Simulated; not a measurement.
# Run times of several calculations on V4GeS8

Cell: 13 atoms, space group F222, a = 6.860 Å, b = 6.858 Å, c = 6.842 Å, α = 60.09°, β = 60.07°, γ = 59.84°.

All runs are DFT with the program on 1 thread of Intel Xeon 6975P-C (Granite Rapids) (x86_64; 16 cores open to the job, memory cap 2.5 GiB, no GPU), a shared host.

**Question.** Rank the runs by wall time, shortest first.
A. single point, r2SCAN, 500 eV, 6×6×6 k-points, smearing 0.05 eV
B. single point, PBE, 420 eV, 6×6×6 k-points, smearing 0.05 eV
C. single point, PBE, 420 eV, 5×5×5 k-points, smearing 0.02 eV

**Answer.** C (26 s, 0.7 GiB), B (39 s, 0.84 GiB), A (86 s, 1.3 GiB).
